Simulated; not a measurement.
## C: computed properties

Level of theory: DFT PBE+D3(BJ), scalar-relativistic, plane waves, PAW.

Plane waves to 420 eV, a k mesh through Γ of 18×18×6 on the computed 4-atom cell and Gaussian smearing (0.10 eV); no spin polarisation.

The structure is relaxed at this level of theory with its symmetry kept. This form isn't the element's structure at ambient conditions.

The structure is orthorhombic, space group Fmmm (No. 69). Conventional cell: a = 2.466 Å, b = 4.268 Å, c = 6.799 Å, α = 90.00°, β = 90.00°, γ = 90.00°. Around C (site symmetry m2m) lie 3 C at 1.42 Å.

| Quantity | Value |
| --- | --- |
| Volume per atom | 8.94 Å³ |
| Kohn–Sham band gap | zero, with almost no states at the Fermi level |
| Density of states at the Fermi level | 0.00 states/eV per cell (so small that it hangs on the mesh: a semimetal, or crossings between mesh points) |
| Löwdin character within 0.5 eV of the Fermi level | C 2p 99 % |

Timing: 9 of the runs behind this (inputs of 4 atoms) took 66 s to 3.3 min of wall time each (median 70 s), on one thread of AMD EPYC (Zen 3) or Arm Neoverse V1. The hosts were shared, so the times are rough. The program was a development build.
